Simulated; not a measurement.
A 6-atom cell of S (R-3) from a materials database, relaxed with r2SCAN+rVV10, was run under altered settings. All numbers are computed, without spin polarisation but where a row says otherwise.

```
S
1.0
     5.36121    3.09530    1.39495
    -5.36121    3.09530    1.39495
     0.00000   -6.19060    1.39495
S
6
Direct
  0.25520 0.14856 0.91424
  0.91424 0.25520 0.14856
  0.14856 0.91424 0.25520
  0.74480 0.85144 0.08576
  0.08576 0.74480 0.85144
  0.85144 0.08576 0.74480
```

The base run's other keys:
```yaml
kpoints:
  mp_grid: { grid: [4, 4, 4] }
hamiltonian:
  xc: hse06
scf:
  occupations: { method: fixed }
  n_extra_bands: 5
```

It takes 17 iterations with 2717 plane waves at 420 eV and 14 k points, and leaves a mean stress of +0.24 GPa. The gap over this mesh is 2.984 eV. It ran on 4 threads of Intel(R) Xeon(R) Processor @ 2.50GHz (Skylake/Cascade Lake), on a shared host.

Outcomes, with energy and stress as changes against the base:
```
                                  setting    outcome  ΔF (meV/atom)  Δ mean stress (GPa)  gap on the mesh (eV)  iterations  wall time
    PBE hybrid, exx coeff 0.3, unscreened  converged              –                 -0.6                 4.102          16      120 s
PBE hybrid, exx coeff -0.2, omega 0.5 1/Å    refused              –                    –                     –           –      0.1 s
          kpoints.mp_grid.grid: [3, 3, 3]  converged           -0.5                  0.0                 3.289          16       58 s
```
A dash marks a value that wasn't obtained or can't be compared. Stress is positive in compression. The base took 120 s.

- PBE hybrid, exx coeff 0.3, unscreened. That is 30 % exact exchange, at all ranges, against HSE06's 25 % screened at 0.208 1/Å. The mean stress moves by -0.6 GPa and the gap on the mesh by +1.118 eV (to 4.102). Totals of different functionals aren't comparable.
- PBE hybrid, exx coeff -0.2, omega 0.5 1/Å. The program doesn't start. Error: invalid value for `hamiltonian.xc.exx.coeff`: must be finite and in (0, 1]; got -0.2
- kpoints.mp_grid.grid: [3, 3, 3]. The free energy moves by -0.5 meV an atom, the mean stress by 0.0 GPa and the gap on the mesh by +0.305 eV (to 3.289). The gap changes mostly because other points are sampled; a mesh that misses a band edge overestimates it. The mesh is too coarse.

The program warns that its thresholds are loose for a hybrid's stress.

The meshes of the hybrids are coarse, so their gaps aren't converged to the digits shown.
